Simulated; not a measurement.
Method: DFT PBE, scalar-relativistic, plane waves, PAW. Settings: cutoff 420 eV, Γ-centred meshes spaced at most about 0.3 Å⁻¹, and about 0.25 Å⁻¹ or finer for metals (2π included), Gaussian smearing. No spin polarisation.

Each guess is relaxed in cell and atoms at zero pressure, on a coarse mesh first where it starts far from rest and then on a converged one. The steps can't lower the symmetry of the start, but it can rise. Energies are static (0 K, no zero-point motion).

Two unrelaxed guesses for Sn₄P₃:

A.

Space group P4mm (No. 99). a = 5.604 Å, b = 5.604 Å, c = 6.253 Å, α = 90.00°, β = 90.00°, γ = 90.00°
```json
{"atom": "Sn", "site": "2c", "symmetry": "2mm.", "x": "0.5000", "y": "0.0000", "z": "0.3605"}
{"atom": "Sn", "site": "2c", "symmetry": "2mm.", "x": "0.5000", "y": "0.0000", "z": "0.6937"}
{"atom": "P", "site": "2c", "symmetry": "2mm.", "x": "0.5000", "y": "0.0000", "z": "0.9443"}
{"atom": "P", "site": "1a", "symmetry": "4mm", "x": "0.0000", "y": "0.0000", "z": "0.4159"}
```

B.

Space group Cmmm (No. 65). a = 7.435 Å, b = 7.775 Å, c = 6.172 Å, α = 90.00°, β = 90.00°, γ = 90.00°
```csv
atom,site,symmetry,x,y,z
Sn,8o,.m.,0.8417,0.0000,0.6932
P,4i,m2m,0.5000,0.2217,0.0000
P,2a,mmm,0.0000,0.0000,0.0000
```

**Question.** Do they relax into the same structure? If not, which is lower?

**Answer.** No. B ends lower, by 171 meV/atom. A: P4mm at 28.1 Å³/atom → P4/mmm at 24.8 Å³/atom; B: Cmmm at 25.5 Å³/atom → Cmmm at 28.2 Å³/atom. Counting P atoms around Sn (those within 1.25 times the shortest such distance or 1.15 times the sum of covalent radii; a plus sign parts nearer from farther groups), the end of A has Sn 1+2 and the end of B has Sn 3. The end of B holds P–P units of three or more atoms (shortest 2.36 Å); in the end of A the shortest P–P distance is 3.00 Å. End of A. Conventional cell: a = 4.237 Å, c = 9.683 Å. Sn has 1 P at 2.73 Å, 2 P at 2.99 Å and 4 Sn at 3.00 Å; P on a site of symmetry mmm has 2 Sn at 2.73 Å and 4 P at 3.00 Å; P on a site of symmetry 4/mmm is surrounded by 8 Sn at 2.99 Å. End of B. Conventional cell: a = 7.461 Å, b = 7.597 Å, c = 6.972 Å. Sn has 3 P at 2.79–2.80 Å; P on a site of symmetry 2mm has 1 P at 2.36 Å, 1 P at 2.74 Å and 4 Sn at 2.79 Å; around P on a site of symmetry mmm lie 2 P at 2.36 Å and 4 Sn at 2.80 Å.

Ends held by symmetry can be saddle points. Neither end is the lowest form computed: that has space group R-3m (No. 166), is reached from a Materials Project cell and lies 271 meV/atom below the better end. Even the lowest of the cells shown lies +0.23 eV/atom against the elements. In Cmmm, P4/mmm an odd number of electrons in the primitive cell allows no gap without spin; a larger cell or a magnetic state could open one. Some candidate types were left out of the draw beforehand, so a known form may be missing.
